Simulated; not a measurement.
**What DFT gives for HfH2**

```
H Hf
1.0
    -1.73962    1.73962    2.18128
     1.73962   -1.73962    2.18128
     1.73962    1.73962   -2.18128
H Hf
2 1
Direct
  0.75000 0.25000 0.50000
  0.25000 0.75000 0.50000
  0.00000 0.00000 0.00000
```

Single point with PBE, no spin polarisation. Cutoff 420 eV, PAW datasets, 13×13×13 Γ-centred k mesh, fermi-dirac filling (width 0.1 eV).

(1) What do density and ELF say about some of the short contacts?

(2) What does the stress say?

(3) What is the formation energy?

(4) Metal or insulator?

Origin: a database entry at a rescaled volume.

## Answers

(1) H–Hf at 2.05 Å: least valence density 0.35 e/Å³ and ELF 0.25 there. H–H at 2.18 Å: least valence density 0.18 e/Å³ and ELF 0.20 there. Both are smooth PAW fields, read partly inside the augmentation spheres.

(2) The pressure is -0.6 GPa (compression positive), so with the atoms held at these fractions the cell would first shrink.

(3) -0.47 eV an atom against the elements' usual phases (free molecules for gases, crystals otherwise, with no correction for O₂ or N₂), so it is bound against them; other compounds may still compete. Relaxing would lower it.

(4) It is a metal, with about 0.56 states/eV a cell as the mean within 0.25 eV of the Fermi level, mostly Hf d (97 %).

Run time: the run behind this (3 atoms in its input) needed 38 s of wall time on one thread (processor not recorded). The program was a development build.
